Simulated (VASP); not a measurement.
# FeNi (Tetrataenite) (P4/mmm) in VASP: notebook

The runs below take FeNi (Tetrataenite) through band structure, with TPSS, PBE, LDA.

Program: VASP 6.6.1. These are calculated values, not measurements. Logs are shortened: lines on timing, memory, paths and dates and some standing lists are left out, and cuts for length are marked.

## Step 1: Starting point

Symmetry: P4/mmm, No. 123, tetragonal system. Conventional cell: a = 2.533 Å, b = 2.533 Å, c = 3.582 Å, α = 90.00°, β = 90.00°, γ = 90.00°. Ni (site symmetry 4/mmm) has 8 Fe at 2.53 Å and 4 Ni at 2.53 Å as nearest neighbours. Around Fe (site symmetry 4/mmm) lie 8 Ni at 2.53 Å and 4 Fe at 2.53 Å.

## Step 2: Band structure, TPSS, collinear spin, ferromagnetic start

Contents of INCAR:

```
PREC = Accurate
ENCUT = 520
EDIFF = 1E-6
ISMEAR = -1
SIGMA = 0.05
LREAL = F
LASPH = T
NELM = 150
ALGO = Normal
ISIF = 2
LWAVE = F
LCHARG = F
ISPIN = 2
MAGMOM = 1 3
LORBIT = 11
LMAXMIX = 4
METAGGA = TPSS
LMIXTAU = T
```

Contents of KPOINTS:

```
regular mesh
0
Gamma
  10 10 8
```

Contents of POSCAR:

```
FeNi
1.0
    2.5330000000      0.0000000000      0.0000000000
    0.0000000000      2.5330000000      0.0000000000
    0.0000000000      0.0000000000      3.5820000000
Ni Fe
1 1
Direct
    0.5000000000      0.5000000000      0.5000000000
    0.0000000000      0.0000000000      0.0000000000
```

Contents of KPOINTS_OPT:

```
path GXMGZRAZ,XR,MA
10
line-mode
reciprocal
 0.0000000000  0.0000000000  0.0000000000  G
 0.0000000000  0.5000000000  0.0000000000  X

 0.0000000000  0.5000000000  0.0000000000  X
 0.5000000000  0.5000000000  0.0000000000  M

 0.5000000000  0.5000000000  0.0000000000  M
 0.0000000000  0.0000000000  0.0000000000  G

 0.0000000000  0.0000000000  0.0000000000  G
 0.0000000000  0.0000000000  0.5000000000  Z

 0.0000000000  0.0000000000  0.5000000000  Z
 0.0000000000  0.5000000000  0.5000000000  R

 0.0000000000  0.5000000000  0.5000000000  R
 0.5000000000  0.5000000000  0.5000000000  A

 0.5000000000  0.5000000000  0.5000000000  A
 0.0000000000  0.0000000000  0.5000000000  Z

 0.0000000000  0.5000000000  0.0000000000  X
 0.0000000000  0.5000000000  0.5000000000  R

 0.5000000000  0.5000000000  0.0000000000  M
 0.5000000000  0.5000000000  0.5000000000  A
```

Potentials or basis: VASP PAW PBE potentials, release 64 (Ni, Fe).

On the command line:

```console
> cat potpaw_PBE.64/Ni/POTCAR potpaw_PBE.64/Fe/POTCAR > POTCAR
> mpirun -np 1 vasp_std > vasp.out
```

OUTCAR:

```text
PREC = Accurate
   ENCUT = 520
   EDIFF = 1E-6
   ISMEAR = -1
   LREAL = F
   LASPH = T
   NELM = 150
   ISIF = 2
   ISPIN = 2
   LORBIT = 11
   METAGGA = TPSS

 ion  position               nearest neighbor table
   1  0.500  0.500  0.500-   2 2.53   2 2.53   2 2.53   2 2.53   2 2.53   2 2.53   2 2.53   2 2.53

   2  0.000  0.000  0.000-   1 2.53   1 2.53   1 2.53   1 2.53   1 2.53   1 2.53   1 2.53   1 2.53

  LATTYP: Found a simple tetragonal cell.
 ALAT       =     2.5330000000
 C/A-ratio  =     1.4141334386

  Lattice vectors:

 A1 = (   2.5330000000,   0.0000000000,   0.0000000000)
 A2 = (   0.0000000000,   2.5330000000,   0.0000000000)
 A3 = (   0.0000000000,   0.0000000000,   3.5820000000)

Analysis of symmetry for initial positions (statically):
=====================================================================
 Subroutine PRICEL returns:
 Original cell was already a primitive cell.

 Routine SETGRP: Setting up the symmetry group for a
 simple tetragonal supercell.

 Subroutine GETGRP returns: Found 16 space group operations
 (whereof 16 operations were pure point group operations)
 out of a pool of 16 trial point group operations.

The static configuration has the point symmetry D_4h.

Analysis of symmetry for dynamics (positions and initial velocities):
=====================================================================
 Subroutine PRICEL returns:
 Original cell was already a primitive cell.

 Routine SETGRP: Setting up the symmetry group for a
 simple tetragonal supercell.

 Subroutine GETGRP returns: Found 16 space group operations
 (whereof 16 operations were pure point group operations)
 out of a pool of 16 trial point group operations.

The dynamic configuration has the point symmetry D_4h.

Analysis of structural, dynamic, and magnetic symmetry:
=====================================================================
 Subroutine PRICEL returns:
 Original cell was already a primitive cell.

 Routine SETGRP: Setting up the symmetry group for a
 simple tetragonal supercell.

 Subroutine GETGRP returns: Found 16 space group operations
 (whereof 16 operations were pure point group operations)
 out of a pool of 16 trial point group operations.

The overall configuration has the point symmetry D_4h.

 Subroutine INISYM returns: Found 16 space group operations
 (whereof 16 operations are pure point group operations),
 and found     1 'primitive' translations

----------------------------------------------------------------------------------------

                                     Primitive cell

  volume of cell :      22.9824

  direct lattice vectors                    reciprocal lattice vectors
     2.533000000  0.000000000  0.000000000     0.394788788  0.000000000  0.000000000
     0.000000000  2.533000000  0.000000000     0.000000000  0.394788788  0.000000000
     0.000000000  0.000000000  3.582000000     0.000000000  0.000000000  0.279173646

  length of vectors
     2.533000000  2.533000000  3.582000000     0.394788788  0.394788788  0.279173646

  position of ions in fractional coordinates (direct lattice)
     0.500000000  0.500000000  0.500000000
     0.000000000  0.000000000  0.000000000

  ion indices of the primitive-cell ions
   primitive index   ion index
                 1           1
                 2           2

----------------------------------------------------------------------------------------

 KPOINTS: regular mesh

Automatic generation of k-mesh.
 Grid dimensions read from file:
 generate k-points for:   10   10    8

 Generating k-lattice:

  Cartesian coordinates                     Fractional coordinates (reciprocal lattice)
     0.039478879  0.000000000  0.000000000     0.100000000  0.000000000  0.000000000
     0.000000000  0.039478879  0.000000000     0.000000000  0.100000000  0.000000000
     0.000000000  0.000000000  0.034896706     0.000000000  0.000000000  0.125000000

  Length of vectors
     0.039478879  0.039478879  0.034896706

  Shift w.r.t. Gamma in fractional coordinates (k-lattice)
     0.000000000  0.000000000  0.000000000

 Subroutine IBZKPT returns following result:
 ===========================================

 Found    105 irreducible k-points:

 Following reciprocal coordinates:
            Coordinates               Weight
  0.000000  0.000000  0.000000      1.000000
  0.100000  0.000000  0.000000      4.000000
  0.200000  0.000000  0.000000      4.000000
  0.300000  0.000000  0.000000      4.000000
  0.400000  0.000000  0.000000      4.000000
  0.500000  0.000000  0.000000      2.000000
[... 16 lines left out ...]
  0.100000  0.000000  0.125000      8.000000
  0.200000  0.000000  0.125000      8.000000
 [... further k-points ...]
   k-points           NKPTS =    105   k-points in BZ     NKDIM =    105   number of bands    NBANDS=     15
   number of dos      NEDOS =    301   number of ions     NIONS =      2
   total plane-waves  NPLWV =  11200
   dimension x,y,z NGX =    20 NGY =   20 NGZ =   28
   dimension x,y,z NGXF=    40 NGYF=   40 NGZF=   56
   ions per type =               1   1
   NGX,Y,Z   is equivalent  to a cutoff of  13.13, 13.13, 13.00 a.u.
   NGXF,Y,Z  is equivalent  to a cutoff of  26.25, 26.25, 25.99 a.u.
 SYSTEM =  unknown system
   PREC   = accura    normal or accurate (medium, high low for compatibility)
   ISTART =      0    job   : 0-new  1-cont  2-samecut
   ICHARG =      2    charge: 1-file 2-atom 10-const
   ISPIN  =      2    spin polarized calculation?
   LNONCOLLINEAR =      F non collinear calculations
   LSORBIT =      F    spin-orbit coupling
   LASPH  =      T    aspherical Exc in radial PAW
   ENCUT  =  520.0 eV  38.22 Ry    6.18 a.u.   4.71  4.71  6.66*2*pi/ulx,y,z
   NELM   =    150;   NELMIN=  2; NELMDL= -5     # of ELM steps
   EDIFF  = 0.1E-05   stopping-criterion for ELM
   LREAL  =      F    real-space projection
[... 11 lines left out ...]
   EMIN   =  10.00;   EMAX   =-10.00  energy-range for DOS
   EFERMI =   0.00;   METHOD = LEGACY
   ISMEAR =    -1;   SIGMA  =   0.05  broadening in eV -4-tet -1-fermi 0-gaus
   EFERMI_NEDOS =   21; number of points for ismear=-14 and -15
   IALGO  =     38    algorithm
[... 5 lines left out ...]
  Thomas-Fermi vector in A             =   2.619414
   LORBIT       =     11    0 simple, 1 ext, 2 COOP (PROOUT), +10 PAW based schemes
   METAGGA = TPSS    functional components
   LHFCALC =     F    Hartree Fock is set to
   AEXX    =    0.0000 exact exchange contribution
   IVDW    =     0    specifies the selected vdW correction
   LEPSILON=     F    determine dielectric tensor
   LRPA    =     F    only Hartree local field effects (RPA)
 spin polarized calculation
  energy-cutoff  :      520.00
  volume of cell :       22.98
 maximum number of plane-waves:       634
 NGX is ok and might be reduce to    20
   NGX =  9   NGY =  9   NGZ = 13

 number of electron      17.9999995 magnetization       3.3504705

 Free energy of the ion-electron system (eV)
  ---------------------------------------------------
  ext. energy  EPLUGINS =         0.00000000
  ---------------------------------------------------
  free energy    TOTEN  =       -29.36428164 eV

  energy without entropy =      -29.35475335  energy(sigma->0) =      -29.35951750

 E-fermi :   7.3258     XC(G=0): -13.3780

 val. band max:        7.3157349933   @ k =   0.3000   0.2000   0.3750
 cond. band min:       7.3351046293   @ k =   0.3000   0.1000   0.5000
 fundamental gap:      0.0193696360
 Fermi energy:         7.3258064787

 spin component 1

 k-point     1 :       0.0000    0.0000    0.0000
  band No.  band energies     occupation
      1      -1.4516      1.00000
      2       2.1918      1.00000
      3       2.8839      1.00000
      4       4.6927      1.00000
      5       4.6927      1.00000
      6       4.7201      1.00000
      7       5.6257      1.00000
      8       5.7404      1.00000
      9       6.5308      1.00000
     10       6.7509      0.99999
     11       6.7509      0.99999
     12       9.6703      0.00000
     13      16.3052      0.00000
     14      21.6292      0.00000
     15      21.6292      0.00000
[... 397 lines left out ...]
 k-point    24 :       0.2000    0.0000    0.1250
  band No.  band energies     occupation
      1      -0.2843      1.00000
      2       2.7149      1.00000
      3       3.2787      1.00000
      4       4.4004      1.00000
      5       4.8932      1.00000
      6       4.8960      1.00000
      7       5.3392      1.00000
      8       5.5771      1.00000
      9       5.6992      1.00000
     10       6.0455      1.00000
     11       6.6158      1.00000
     12      10.7880      0.00000
     13      16.3639      0.00000
     14      18.2318      0.00000
     15      23.4010      0.00000

 [... further k-points ...]

 spin component 2

 k-point     1 :       0.0000    0.0000    0.0000
  band No.  band energies     occupation
      1      -1.3231      1.00000
      2       3.4929      1.00000
      3       4.2003      1.00000
      4       5.9907      1.00000
      5       5.9907      1.00000
      6       6.4625      1.00000
      7       6.7920      0.99998
      8       7.7874      0.00010
      9       8.9884      0.00000
     10       8.9884      0.00000
     11       9.5763      0.00000
     12       9.7875      0.00000
     13      17.4437      0.00000
     14      21.8537      0.00000
     15      21.8537      0.00000
[... 397 lines left out ...]
 k-point    24 :       0.2000    0.0000    0.1250
  band No.  band energies     occupation
      1      -0.1453      1.00000
      2       4.0150      1.00000
      3       4.5429      1.00000
      4       5.5737      1.00000
      5       6.1584      1.00000
      6       6.5424      1.00000
      7       6.6709      1.00000
      8       6.9534      0.99942
      9       7.8995      0.00001
     10       8.7587      0.00000
     11       9.1761      0.00000
     12      11.7470      0.00000
     13      16.9536      0.00000
     14      19.0181      0.00000
     15      23.7177      0.00000

 [... further k-points ...]
[... 5 lines left out ...]
  --------------------------------------------------------------------------------------
  -------------------------------------------------------------------------------------
  Total       -1.2188856     -1.2188856     -1.2083193      0.0000000      0.0000000     -0.0000000
  in kB      -84.9723366    -84.9723366    -84.2357307      0.0000000      0.0000000     -0.0000000
  external PRESSURE =     -84.7268013 kB  Pullay stress =       0.0000000 kB

 VOLUME and BASIS-vectors are now :
 -----------------------------------------------------------------------------
  energy-cutoff  :      520.00
  volume of cell :       22.98
      direct lattice vectors                 reciprocal lattice vectors
     2.533000000  0.000000000  0.000000000     0.394788788  0.000000000  0.000000000
     0.000000000  2.533000000  0.000000000     0.000000000  0.394788788  0.000000000
     0.000000000  0.000000000  3.582000000     0.000000000  0.000000000  0.279173646

 POSITION                                       TOTAL-FORCE (eV/Angst)
 -----------------------------------------------------------------------------------
      1.26650      1.26650      1.79100         0.000000      0.000000      0.000000
      0.00000      0.00000      0.00000         0.000000      0.000000      0.000000
 -----------------------------------------------------------------------------------
    total drift:                               -0.000000      0.000000      0.000000

  FREE ENERGIE OF THE ION-ELECTRON SYSTEM (eV)
  ---------------------------------------------------
  free  energy   TOTEN  =       -29.3642816417 eV

  energy  without entropy=      -29.3547533543  energy(sigma->0) =      -29.35951750

 total charge

# of ion       s       p       d       tot
------------------------------------------
    1        0.499   0.517   8.308   9.323
    2        0.461   0.492   6.140   7.093
--------------------------------------------------
tot          0.960   1.009  14.448  16.417

 magnetization (x)

# of ion       s       p       d       tot
------------------------------------------
    1       -0.029  -0.067   0.738   0.641
    2       -0.004  -0.025   2.742   2.714
--------------------------------------------------
tot         -0.033  -0.092   3.480   3.354
```

It took 3.9 min on 1 thread of AMD EPYC 9R45 (Zen 5), shared host; peak memory 0.2 GiB.

What came out:

| Item | Value |
| --- | --- |
| Free energy | -29.3643 eV |
| Pressure | -8.5 GPa |
| Band gap along the path | none (metal or under the smearing width) |
| Net moment | 3.35 μB per cell |
| Site moments | Ni +0.64; Fe +2.71 μB |
| Valence electrons inside the program's atomic spheres | Ni 9.32; Fe 7.09 |

Levels at the corners of the path, in eV from the Fermi level:
Spin up:
| point | band 8 | band 9 | band 10 | band 11 | band 12 | band 13 |
| --- | --- | --- | --- | --- | --- | --- |
| Γ | -1.59 | -0.79 | -0.57 | -0.57 | 2.34 | 8.98 |
| X | -1.78 | -1.63 | -1.45 | 0.61 | 1.09 | 11.23 |
| X | -1.78 | -1.63 | -1.45 | 0.61 | 1.09 | 11.23 |
| M | -0.57 | -0.57 | -0.32 | 2.37 | 2.37 | 8.78 |
| M | -0.57 | -0.57 | -0.32 | 2.37 | 2.37 | 8.78 |
| Γ | -1.59 | -0.79 | -0.57 | -0.57 | 2.34 | 8.98 |
| Γ | -1.59 | -0.79 | -0.57 | -0.57 | 2.34 | 8.98 |
| Z | -1.87 | -1.64 | -1.64 | -1.34 | -1.05 | 18.48 |
| Z | -1.87 | -1.64 | -1.64 | -1.34 | -1.05 | 18.48 |
| R | -0.81 | -0.76 | -0.73 | -0.38 | -0.33 | 5.43 |
| R | -0.81 | -0.76 | -0.73 | -0.38 | -0.33 | 5.43 |
| A | -1.66 | -0.78 | -0.32 | 7.55 | 7.55 | 7.60 |
| A | -1.66 | -0.78 | -0.32 | 7.55 | 7.55 | 7.60 |
| Z | -1.87 | -1.64 | -1.64 | -1.34 | -1.05 | 18.48 |
| X | -1.78 | -1.63 | -1.45 | 0.61 | 1.09 | 11.23 |
| R | -0.81 | -0.76 | -0.73 | -0.38 | -0.33 | 5.43 |
| M | -0.57 | -0.57 | -0.32 | 2.37 | 2.37 | 8.78 |
| A | -1.66 | -0.78 | -0.32 | 7.55 | 7.55 | 7.60 |
Spin down:
```csv
point,band 4,band 5,band 6,band 7,band 8,band 9,band 10,band 11
Γ,-1.34,-1.34,-0.86,-0.53,0.46,1.66,1.66,2.25
X,-2.06,-1.38,-1.25,-0.87,-0.77,1.00,1.23,1.54
X,-2.06,-1.38,-1.25,-0.87,-0.77,1.00,1.23,1.54
M,-3.22,0.46,0.76,1.40,1.40,1.80,2.32,2.47
M,-3.22,0.46,0.76,1.40,1.40,1.80,2.32,2.47
Γ,-1.34,-1.34,-0.86,-0.53,0.46,1.66,1.66,2.25
Γ,-1.34,-1.34,-0.86,-0.53,0.46,1.66,1.66,2.25
Z,-1.65,-1.27,-0.97,-0.97,-0.48,0.41,0.90,0.90
Z,-1.65,-1.27,-0.97,-0.97,-0.48,0.41,0.90,0.90
R,-1.52,-1.23,-0.51,-0.37,-0.21,0.61,1.59,1.62
R,-1.52,-1.23,-0.51,-0.37,-0.21,0.61,1.59,1.62
A,-2.32,-1.48,-1.48,-0.70,0.46,1.33,2.32,8.12
A,-2.32,-1.48,-1.48,-0.70,0.46,1.33,2.32,8.12
Z,-1.65,-1.27,-0.97,-0.97,-0.48,0.41,0.90,0.90
X,-2.06,-1.38,-1.25,-0.87,-0.77,1.00,1.23,1.54
R,-1.52,-1.23,-0.51,-0.37,-0.21,0.61,1.59,1.62
M,-3.22,0.46,0.76,1.40,1.40,1.80,2.32,2.47
A,-2.32,-1.48,-1.48,-0.70,0.46,1.33,2.32,8.12
```

Caveat: the PAW data sets were made with another functional, which shifts forces and pressure a little.

(Part 1 of 2 ends here.)
